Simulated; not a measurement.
# LuCuS2 in the P3m1 structure: from stress constants e to strain constants d (computed with an electronic-structure code)

Space group P3m1 (No. 156), 4 atoms in the cell of the first input below: a = 3.799 Å, b = 3.799 Å, c = 5.989 Å, α = 90.00°, β = 90.00°, γ = 120.00°.

The structure comes from the Materials Project database of computed cells (whether it is a measured phase wasn't checked), relaxed without spin–orbit coupling to zero pressure (pressure 0.0 GPa with this functional, without spin–orbit coupling). Functional: PBEsol.

Input:

```yaml
crystal:
  lattice:
    - [3.7990400021, 0.0, 0.0]
    - [-1.899520001, 3.2900651519, 0.0]
    - [0.0, 0.0, 5.9891535116]
  atoms:
    - { symbol: Cu, position: [0.6666666667, 0.3333333333, 0.3924552586] }
    - { symbol: Lu, position: [0.3333333333, 0.6666666667, 0.0052839816] }
    - { symbol: S, position: [0.6666666667, 0.3333333333, 0.7708222194] }
    - { symbol: S, position: [0.0, 0.0, 0.2744385404] }
basis:
  ecutwfc: 420
  ecutrho_ratio: 4
kpoints:
  mp_grid: { grid: [10, 10, 6] }
hamiltonian:
  xc: pbesol
scf:
  occupations: { method: fixed }
output:
  forces: true
  stress: true
  eigenvalues: true
  polarization: {}
elastic:
  mode: relaxed_ion
  stencil: two_point
```

```bash
dft run input.yaml --threads 4 --pin off --max-ram 9216MiB --backend cpu --events-out ev --progress --plain --runs-dir out
```

Time: 4.7 min on 4 threads of Intel(R) Xeon(R) 6975P-C (Granite Rapids) (shared host), peak memory 0.98 GiB.

Elastic constants with relaxed ions (GPa, engineering shears):

```json
{"": "xx", "xx": "156.9", "yy": "56.8", "zz": "54.1", "yz": "9.2", "xz": "0.0", "xy": "0.0"}
{"": "yy", "xx": "56.8", "yy": "156.9", "zz": "54.1", "yz": "-9.2", "xz": "0.0", "xy": "0.0"}
{"": "zz", "xx": "54.1", "yy": "54.1", "zz": "161.8", "yz": "0.0", "xz": "0.0", "xy": "0.0"}
{"": "yz", "xx": "9.2", "yy": "-9.2", "zz": "0.0", "yz": "29.2", "xz": "0.0", "xy": "0.0"}
{"": "xz", "xx": "0.0", "yy": "0.0", "zz": "0.0", "yz": "0.0", "xz": "29.2", "xy": "9.2"}
{"": "xy", "xx": "0.0", "yy": "0.0", "zz": "0.0", "yz": "0.0", "xz": "9.2", "xy": "50.0"}
```

Proper piezoelectric stress tensor e (C/m²):

|  | xx | yy | zz | yz | xz | xy |
| --- | --- | --- | --- | --- | --- | --- |
| x | 0.000 | 0.000 | 0.000 | 0.000 | -0.203 | -0.274 |
| y | -0.274 | 0.274 | 0.000 | -0.203 | 0.000 | 0.000 |
| z | -0.140 | -0.140 | -0.169 | 0.000 | 0.000 | 0.000 |

Signs follow the polarity of the cell as typed: the inverted crystal has all signs reversed.

**Question.** Which piezoelectric strain constant d is largest in size (symmetry may tie others with it)?

**Answer.** d = e C⁻¹ gives d(x; xz) = -5.6 pC/N, tied by symmetry with others.

```json
{"": "x", "xx": "0.0", "yy": "0.0", "zz": "0.0", "yz": "0.0", "xz": "-5.6", "xy": "-4.5"}
{"": "y", "xx": "-2.2", "yy": "2.2", "zz": "0.0", "yz": "-5.6", "xz": "0.0", "xy": "0.0"}
{"": "z", "xx": "-0.5", "yy": "-0.5", "zz": "-0.7", "yz": "0.0", "xz": "0.0", "xy": "0.0"}
```

Caveats: no phonons were computed, so distortions that enlarge the cell are untested, and the real phase may be another, perhaps a centrosymmetric one without piezoelectricity; no spin-orbit coupling, which matters for these elements.

The largest strain response doesn't come from the largest stress coefficient: e(x; xy) exceeds e(x; xz) in size, -0.274 against -0.203 C/m², yet d(x; xz) comes out ahead because the lattice yields more easily to xz shear (29.2 GPa) than to xy shear (50.0 GPa). The elastic coupling between the two shears reduces both constants without changing their order. Along the polar axis, the response is weak because the stress coefficients are small, the lattice is stiff, and the axial and in-plane terms, having the same sign, partly cancel through the Poisson coupling.

The atomic positions suggest Lu–S slabs linked by Cu in tetrahedral sites. Such links would resist compression along the axis, consistent with the similar axial and in-plane stiffnesses, while sliding of the slabs mainly bends bonds and so costs less. Polarity then probably stems from Cu filling only one of the two opposed sets of tetrahedral sites. The relaxed-ion totals don't show how much of the response comes from Cu displacement and how much from electronic polarization.
